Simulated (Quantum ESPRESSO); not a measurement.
# ZrN (Fm-3m) in Quantum ESPRESSO: a series of runs

Aim: see how the results for ZrN move with the level of theory and the settings. Levels: PBEsol, PBE, LDA. Tasks: phonons.

Everything below comes from runs of Quantum ESPRESSO 7.5. Logs are shortened: lines on timing, memory, paths and dates and some standing lists are left out, and cuts for length are marked.

**1. Starting point**

It takes space group Fm-3m (No. 225, cubic). The conventional cell has a = 4.600 Å, b = 4.600 Å, c = 4.600 Å, α = 90.00°, β = 90.00°, γ = 90.00°. Around Zr (site symmetry m-3m) lie 6 N at 2.30 Å. Around N (site symmetry m-3m) lie 6 Zr at 2.30 Å.

**2. Phonons, PBEsol**

Contents of pw.in:

```
&CONTROL
  calculation = 'scf'
  prefix = 'pwscf'
  outdir = './tmp'
  pseudo_dir = './pseudo'
  tprnfor = .true.
  tstress = .true.
  disk_io = 'low'
/
&SYSTEM
  ibrav = 0
  nat = 2
  ntyp = 2
  ecutwfc = 45
  ecutrho = 360
  nbnd = 15
  occupations = 'smearing'
  smearing = 'mp'
  degauss = 0.01999163
/
&ELECTRONS
  conv_thr = 4d-10
  electron_maxstep = 120
  mixing_beta = 0.5
/
ATOMIC_SPECIES
Zr    91.2240 zr_pbesol_v1.uspp.F.UPF
N     14.0070 n_pbesol_v1.2.uspp.F.UPF
CELL_PARAMETERS angstrom
   0.0000000000    2.3000000000    2.3000000000
   2.3000000000    0.0000000000    2.3000000000
   2.3000000000    2.3000000000    0.0000000000
ATOMIC_POSITIONS crystal
Zr     0.5000000000    0.5000000000    0.5000000000
N      0.0000000000    0.0000000000    0.0000000000
K_POINTS automatic
10 10 10 0 0 0
```

Contents of relax.in:

```
&CONTROL
  calculation = 'vc-relax'
  prefix = 'pwscf'
  outdir = './tmp'
  pseudo_dir = './pseudo'
  tprnfor = .true.
  tstress = .true.
  disk_io = 'low'
  nstep = 40
  forc_conv_thr = 0.0001
  etot_conv_thr = 1d-06
/
&SYSTEM
  ibrav = 0
  nat = 2
  ntyp = 2
  ecutwfc = 45
  ecutrho = 360
  nbnd = 15
  occupations = 'smearing'
  smearing = 'mp'
  degauss = 0.01999163
/
&ELECTRONS
  conv_thr = 4d-10
  electron_maxstep = 120
  mixing_beta = 0.5
/
&IONS
  ion_dynamics = 'bfgs'
/
&CELL
  cell_dynamics = 'bfgs'
  press = 0
  press_conv_thr = 0.2
/
ATOMIC_SPECIES
Zr    91.2240 zr_pbesol_v1.uspp.F.UPF
N     14.0070 n_pbesol_v1.2.uspp.F.UPF
CELL_PARAMETERS angstrom
   0.0000000000    2.3000000000    2.3000000000
   2.3000000000    0.0000000000    2.3000000000
   2.3000000000    2.3000000000    0.0000000000
ATOMIC_POSITIONS crystal
Zr     0.5000000000    0.5000000000    0.5000000000
N      0.0000000000    0.0000000000    0.0000000000
K_POINTS automatic
10 10 10 0 0 0
```

Contents of scf2.in:

```
&CONTROL
  calculation = 'scf'
  prefix = 'pwscf'
  outdir = './tmp'
  pseudo_dir = './pseudo'
  tprnfor = .true.
  tstress = .true.
  disk_io = 'low'
/
&SYSTEM
  ibrav = 0
  nat = 2
  ntyp = 2
  ecutwfc = 45
  ecutrho = 360
  nbnd = 15
  occupations = 'smearing'
  smearing = 'mp'
  degauss = 0.01999163
/
&ELECTRONS
  conv_thr = 1d-13
  electron_maxstep = 120
  mixing_beta = 0.5
  startingpot = 'file'
  startingwfc = 'file'
/
ATOMIC_SPECIES
Zr    91.2240 zr_pbesol_v1.uspp.F.UPF
N     14.0070 n_pbesol_v1.2.uspp.F.UPF
CELL_PARAMETERS angstrom
   0.0000000000    2.2756986276    2.2756986276
   2.2756986276    0.0000000000    2.2756986276
   2.2756986276    2.2756986276    0.0000000000
ATOMIC_POSITIONS crystal
Zr     0.5000000000    0.5000000000    0.5000000000
N      0.0000000000    0.0000000000    0.0000000000
K_POINTS automatic
10 10 10 0 0 0
```

Contents of ph.in:

```
phonons of ZrN
&INPUTPH
  prefix = 'pwscf'
  outdir = './tmp'
  tr2_ph = 1d-16
  fildyn = 'dyn'
  niter_ph = 60
  alpha_mix(1) = 0.4
/
0.0000000000 0.0000000000 0.0000000000
```

Contents of dynmat.in:

```
&INPUT
  fildyn = 'dyn'
  asr = 'crystal'
  filout = 'dynmat.disp'
  fileig = 'dynmat.eig'
/
```

Potentials or basis: GBRV 1.5 PBEsol.

The run is started by

```
OMP_NUM_THREADS=1 pw.x -in pw.in > pw.out
OMP_NUM_THREADS=1 pw.x -in relax.in > relax.out
OMP_NUM_THREADS=1 pw.x -in scf2.in > scf2.out
OMP_NUM_THREADS=1 ph.x -in ph.in > ph.out
OMP_NUM_THREADS=1 dynmat.x -in dynmat.in > dynmat.out
```

pw.out:

```text
This program is part of the open-source Quantum ESPRESSO suite
     for quantum simulation of materials; please cite
[... 9 lines left out ...]
     --------------------
     sticks:   dense  smooth     PW     G-vecs:    dense   smooth      PW
     Sum         931     475    151                18907     6735    1243

     Using Slab Decomposition

     bravais-lattice index     =            0
     lattice parameter (alat)  =       6.1467  a.u.
     unit-cell volume          =     164.2140 (a.u.)^3
     number of atoms/cell      =            2
     number of atomic types    =            2
     number of electrons       =        17.00
     number of Kohn-Sham states=           15
     kinetic-energy cutoff     =      45.0000  Ry
     charge density cutoff     =     360.0000  Ry
     scf convergence threshold =      4.0E-10
     mixing beta               =       0.5000
     number of iterations used =            8  plain     mixing
     Exchange-correlation= SLA  PW   PSX  PSC
                           (   1   4  10   8   0   0   0)

     celldm(1)=   6.146696  celldm(2)=   0.000000  celldm(3)=   0.000000
     celldm(4)=   0.000000  celldm(5)=   0.000000  celldm(6)=   0.000000

     crystal axes: (cart. coord. in units of alat)
               a(1) = (   0.000000   0.707107   0.707107 )
               a(2) = (   0.707107   0.000000   0.707107 )
               a(3) = (   0.707107   0.707107   0.000000 )

     reciprocal axes: (cart. coord. in units 2 pi/alat)
               b(1) = ( -0.707107  0.707107  0.707107 )
               b(2) = (  0.707107 -0.707107  0.707107 )
               b(3) = (  0.707107  0.707107 -0.707107 )

     PseudoPot. # 1 for Zr read from file:
     zr_pbesol_v1.uspp.F.UPF
     Pseudo is Ultrasoft + core correction, Zval = 12.0
     Generated by new atomic code, or converted to UPF format
     Using radial grid of  887 points,  6 beta functions with:
                l(1) =   0
                l(2) =   0
                l(3) =   1
                l(4) =   1
                l(5) =   2
                l(6) =   2
     Q(r) pseudized with  6 coefficients,  rinner =    1.200   1.200   1.200
                                                       1.200   1.200

     PseudoPot. # 2 for N  read from file:
     n_pbesol_v1.2.uspp.F.UPF
     Pseudo is Ultrasoft + core correction, Zval =  5.0
     Generated by new atomic code, or converted to UPF format
     Using radial grid of  729 points,  4 beta functions with:
                l(1) =   0
                l(2) =   0
                l(3) =   1
                l(4) =   1
     Q(r) pseudized with  8 coefficients,  rinner =    0.900   0.900   0.900

     atomic species   valence    mass     pseudopotential
     Zr               12.00    91.22400     Zr( 1.00)
     N                 5.00    14.00700     N ( 1.00)

     48 Sym. Ops., with inversion, found

   Cartesian axes

     site n.     atom                  positions (alat units)
         1        Zr     tau(   1) = (   0.7071068   0.7071068   0.7071068  )
         2        N      tau(   2) = (   0.0000000   0.0000000   0.0000000  )

     number of k points=    47  Methfessel-Paxton smearing, width (Ry)=  0.0200
                       cart. coord. in units 2pi/alat
        k(    1) = (   0.0000000   0.0000000   0.0000000), wk =   0.0020000
        k(    2) = (   0.0707107   0.0707107  -0.0707107), wk =   0.0160000
        k(    3) = (   0.1414214   0.1414214  -0.1414214), wk =   0.0160000
        k(    4) = (   0.2121320   0.2121320  -0.2121320), wk =   0.0160000
        k(    5) = (   0.2828427   0.2828427  -0.2828427), wk =   0.0160000
        k(    6) = (  -0.3535534  -0.3535534   0.3535534), wk =   0.0080000
[... 39 lines left out ...]
        k(   46) = (  -0.0707107  -0.3535534   0.6363961), wk =   0.0480000
        k(   47) = (  -0.7071068   0.2828427   0.0000000), wk =   0.0240000

     Dense  grid:    18907 G-vectors     FFT dimensions: (  40,  40,  40)

     Smooth grid:     6735 G-vectors     FFT dimensions: (  27,  27,  27)

     Initial potential from superposition of free atoms

     starting charge      16.9980, renormalised to      17.0000

     negative rho (up, down):  5.873E-02 0.000E+00
     Starting wfcs are   17 randomized atomic wfcs

     Self-consistent Calculation

     iteration #  1     ecut=    45.00 Ry     beta= 0.50
     Davidson diagonalization with overlap
     ethr =  1.00E-02,  avg # of iterations =  3.3

     negative rho (up, down):  5.957E-02 0.000E+00

     total energy              =    -119.28657186 Ry
     estimated scf accuracy    <       0.54743665 Ry

     iteration #  2     ecut=    45.00 Ry     beta= 0.50
     Davidson diagonalization with overlap
     ethr =  3.22E-03,  avg # of iterations =  2.0

     negative rho (up, down):  5.985E-02 0.000E+00

     total energy              =    -119.43168577 Ry
     estimated scf accuracy    <       0.41634500 Ry

     iteration #  3     ecut=    45.00 Ry     beta= 0.50
     Davidson diagonalization with overlap
     ethr =  2.45E-03,  avg # of iterations =  1.3

     negative rho (up, down):  6.182E-02 0.000E+00

     total energy              =    -119.50596566 Ry
     estimated scf accuracy    <       0.00376934 Ry

     iteration #  4     ecut=    45.00 Ry     beta= 0.50
     Davidson diagonalization with overlap
     ethr =  2.22E-05,  avg # of iterations =  2.6
[... 37 lines left out ...]
     negative rho (up, down):  6.108E-02 0.000E+00

     total energy              =    -119.50668032 Ry
     estimated scf accuracy    <       0.00000002 Ry

     iteration #  9     ecut=    45.00 Ry     beta= 0.50
     Davidson diagonalization with overlap
     ethr =  1.32E-10,  avg # of iterations =  2.0

     negative rho (up, down):  6.108E-02 0.000E+00

     total energy              =    -119.50668033 Ry
     estimated scf accuracy    <          1.6E-09 Ry

     iteration # 10     ecut=    45.00 Ry     beta= 0.50
     Davidson diagonalization with overlap
     ethr =  9.27E-12,  avg # of iterations =  2.0

     negative rho (up, down):  6.108E-02 0.000E+00

     End of self-consistent calculation

          k = 0.0000 0.0000 0.0000 (   869 PWs)   bands (ev):

   -31.9940  -9.6518  -9.6518  -9.6518   1.3253  14.8617  14.8617  14.8617
    17.0780  17.0780  17.0780  19.0385  19.0385  20.2634  26.5821

          k = 0.0707 0.0707-0.0707 (   866 PWs)   bands (ev):

   -31.9810  -9.7725  -9.6608  -9.6608   1.5253  14.0657  14.3237  14.3237
    17.3390  17.3686  17.3686  19.7444  19.7444  20.8392  27.2423

          k = 0.1414 0.1414-0.1414 (   842 PWs)   bands (ev):

   -31.9470 -10.0743  -9.6842  -9.6842   2.0504  12.6079  13.3709  13.3709
    17.7853  18.0799  18.0799  21.2890  21.2890  22.0670  28.7833

          k = 0.2121 0.2121-0.2121 (   839 PWs)   bands (ev):

   -31.9045 -10.4236  -9.7129  -9.7129   2.7179  11.2240  12.5493  12.5493
    18.5120  19.0769  19.0769  23.0130  23.0130  23.0417  29.7464

          k = 0.2828 0.2828-0.2828 (   847 PWs)   bands (ev):

   -31.8699 -10.6901  -9.7358  -9.7358   3.2963  10.2218  12.0209  12.0209
    19.6026  20.0864  20.0864  22.8686  24.4851  24.4851  29.9087

          k =-0.3536-0.3536 0.3536 (   832 PWs)   bands (ev):

   -31.8565 -10.7886  -9.7446  -9.7446   3.5338   9.8451  11.8401  11.8401
    20.4893  20.5550  20.5550  22.1389  25.1494  25.1494  29.6020

          k = 0.1414-0.0000 0.0000 (   865 PWs)   bands (ev):
[... 99 lines left out ...]
          k =-0.0000-0.4243 0.4243 (   840 PWs)   bands (ev):

   -31.8335 -10.4582 -10.2073  -9.8096   2.8849  10.9859  12.2974  12.6993
    19.0555  19.8129  20.0525  22.0539  24.9350  27.2066  29.0306

          k = 0.5657-0.0000 0.0000 (   822 PWs)   bands (ev):

   -31.8300 -10.4963  -9.9695  -9.9695   2.0331  12.3521  14.2225  14.2598
    14.2598  20.6149  21.7964  21.7964  22.1920  26.1619  28.6814

          k =-0.0707-0.6364 0.6364 (   826 PWs)   bands (ev):

   -31.8169 -10.5232 -10.0442  -9.9785   2.0306  12.7081  13.3567  14.0239
    15.0686  21.2538  21.7339  21.8266  22.5273  26.4298  27.7030

          k = 0.0000-0.5657 0.5657 (   842 PWs)   bands (ev):

   -31.8139 -10.4589 -10.1948  -9.9422   2.2639  12.4451  12.7994  13.3999
    16.1196  21.2107  21.4366  22.4870  22.6430  27.4005  27.5934

          k =-0.7071 0.0000 0.0000 (   846 PWs)   bands (ev):

   -31.8126 -10.5596 -10.0024 -10.0024   1.8862  12.9229  14.0143  14.3455
    14.3455  20.8222  22.0018  22.0018  22.3942  26.4226  27.0832

          k = 0.2828 0.1414 0.0000 (   845 PWs)   bands (ev):

   -31.9200 -10.1676  -9.8161  -9.7147   2.2884  11.7118  13.2159  13.6461
    16.7164  19.1338  19.6191  20.2006  21.8145  24.2226  29.9148

          k = 0.3536 0.2121-0.0707 (   841 PWs)   bands (ev):

   -31.8830 -10.4018  -9.8930  -9.7453   2.6956  11.1247  12.5144  13.0769
    17.3007  19.7757  20.5175  21.2499  23.1286  25.1419  30.1289

          k =-0.2828-0.4243 0.5657 (   832 PWs)   bands (ev):

   -31.8528 -10.5929  -9.9297  -9.7857   3.0180  10.6997  12.1525  12.5490
    18.2172  20.4695  20.5802  22.5747  24.1613  25.5359  29.3541

          k =-0.2121-0.3536 0.4950 (   834 PWs)   bands (ev):

   -31.8412 -10.6653  -9.9382  -9.8055   3.1398  10.5331  12.1831  12.2174
    19.2058  19.6971  20.9332  23.2765  24.6443  25.5196  29.1272

          k = 0.4243 0.1414-0.0000 (   844 PWs)   bands (ev):

   -31.8693 -10.3735  -9.9310  -9.8390   2.4496  11.4247  13.2433  13.3986
    16.0469  20.6036  20.7628  21.1242  22.2932  25.9046  30.4478

          k =-0.2121-0.4950 0.6364 (   836 PWs)   bands (ev):

   -31.8419 -10.4829 -10.0233  -9.8784   2.6034  11.4758  12.6287  13.0240
    16.8045  20.7591  21.2274  21.8317  23.4556  26.2493  29.0528

          k =-0.1414-0.4243 0.5657 (   836 PWs)   bands (ev):
[... 9 lines left out ...]
          k = 0.0000-0.2828 0.4243 (   841 PWs)   bands (ev):

   -31.8531 -10.4605 -10.0560  -9.7885   2.8307  11.0155  12.3036  12.8706
    17.9355  20.3672  20.3762  21.5235  24.3534  25.9344  29.4872

          k =-0.1414-0.5657 0.7071 (   830 PWs)   bands (ev):

   -31.8281 -10.4818 -10.0230  -9.9668   2.2285  12.2251  13.2881  13.4107
    15.7045  21.1341  21.4520  21.7520  22.7861  26.3809  28.5791

          k =-0.0707-0.4950 0.6364 (   835 PWs)   bands (ev):

   -31.8165 -10.4521 -10.1552  -9.9759   2.3513  12.3028  12.7607  13.0998
    16.5903  20.5213  21.8043  22.1022  23.1481  27.2290  28.2117

          k = 0.0000-0.4243 0.5657 (   840 PWs)   bands (ev):

   -31.8179 -10.3404 -10.3274  -9.9235   2.5891  11.6871  12.7204  12.7282
    17.8025  19.6201  21.4736  22.3797  23.7285  28.5109  28.5186

          k =-0.7071 0.1414 0.0000 (   830 PWs)   bands (ev):

   -31.8124 -10.5085 -10.0578 -10.0237   2.0782  12.8568  13.2495  13.4490
    15.6249  21.2633  21.5100  22.0056  22.6981  26.9871  27.3580

          k =-0.1414-0.4243 0.7071 (   828 PWs)   bands (ev):

   -31.8234 -10.4352 -10.1609  -9.9481   2.5762  11.7340  12.6164  12.8205
    17.5854  19.7637  21.6303  21.9637  23.8484  27.3814  28.8587

          k =-0.0707-0.3536 0.6364 (   838 PWs)   bands (ev):

   -31.8163 -10.3796 -10.2376  -9.9888   2.5681  11.7962  12.6907  12.7239
    18.5340  18.6367  21.8113  22.2921  23.5634  28.4962  28.7183

          k =-0.7071 0.2828 0.0000 (   836 PWs)   bands (ev):

   -31.8121 -10.3727 -10.2006 -10.0577   2.4154  12.2686  12.7543  12.8219
    17.4805  19.5199  22.0117  22.0162  23.2649  28.3812  28.4231

     the Fermi energy is    17.5279 ev

!    total energy              =    -119.50668033 Ry
     estimated scf accuracy    <          2.4E-10 Ry
     smearing contrib. (-TS)   =       0.00001308 Ry
     internal energy E=F+TS    =    -119.50669340 Ry

     The total energy is F=E-TS. E is the sum of the following terms:
     one-electron contribution =      -5.40446361 Ry
     hartree contribution      =      13.20612252 Ry
     xc contribution           =     -23.12835628 Ry
     ewald contribution        =    -104.17999603 Ry

     convergence has been achieved in  10 iterations

     negative rho (up, down):  6.108E-02 0.000E+00

     Forces acting on atoms (cartesian axes, Ry/au):

     atom    1 type  1   force =     0.00000000   -0.00000000   -0.00000000
     atom    2 type  2   force =     0.00000000    0.00000000    0.00000000

     Total force =     0.000000     Total SCF correction =     0.000000

     Computing stress (Cartesian axis) and pressure

     negative rho (up, down):  6.108E-02 0.000E+00
          total   stress  (Ry/bohr**3)                   (kbar)     P=      -79.74
  -0.00054208  -0.00000000  -0.00000000          -79.74       -0.00       -0.00
  -0.00000000  -0.00054208  -0.00000000           -0.00      -79.74       -0.00
  -0.00000000  -0.00000000  -0.00054208           -0.00       -0.00      -79.74

=------------------------------------------------------------------------------=
   JOB DONE.
=------------------------------------------------------------------------------=
```

Wall time 2 min (1 thread of Arm Neoverse V2, shared host); peak memory 0.11 GiB.

What came out:

```yaml
Free_energy: -1625.9905 eV
Relaxed_volume: 11.79 Å³/atom
Relaxed_cell: a = 3.218 Å, b = 3.218 Å, c = 3.218 Å, α = 60.00°, β = 60.00°, γ = 60.00°
Space_group_after_relaxing_to_0.05_Å: Fm-3m (No. 225)
Pressure_after_relaxing: 0.0 GPa
Band_gap_on_the_k_mesh: none (metal or under the smearing width)
Highest_phonon_frequency_at_Γ: 498 cm⁻¹
```

Step by step:
| step | energy change (eV) | largest force (eV/Å) | pressure (GPa) | volume (Å³) |
| --- | --- | --- | --- | --- |
| 1 | 0.0000 | 0.0000 | -7.97 | 24.33 |
| 2 | -0.0179 | 0.0000 | 2.48 | 23.36 |
| 3 | -0.0195 | 0.0000 | -0.13 | 23.58 |
| 4 | -0.0195 | 0.0000 | 0.00 | 23.57 |

Final structure:
```yaml
crystal:
  lattice:
    - [0.00000, 2.27570, 2.27570]
    - [2.27570, 0.00000, 2.27570]
    - [2.27570, 2.27570, 0.00000]
  atoms:
    - { symbol: Zr, position: [0.50000, 0.50000, 0.50000] }
    - { symbol: N, position: [0.00000, 0.00000, 0.00000] }
```

Phonon frequencies in cm⁻¹ (negative: imaginary):
```
              q point           frequencies
(0.000, 0.000, 0.000)  -2 -2 -2 498 498 498
```

Optical modes at Γ, degenerate ones joined:
```csv
cm⁻¹,components,symmetry,active in
498,3,T1u,IR
```

(Continued in part 2 of 2.)
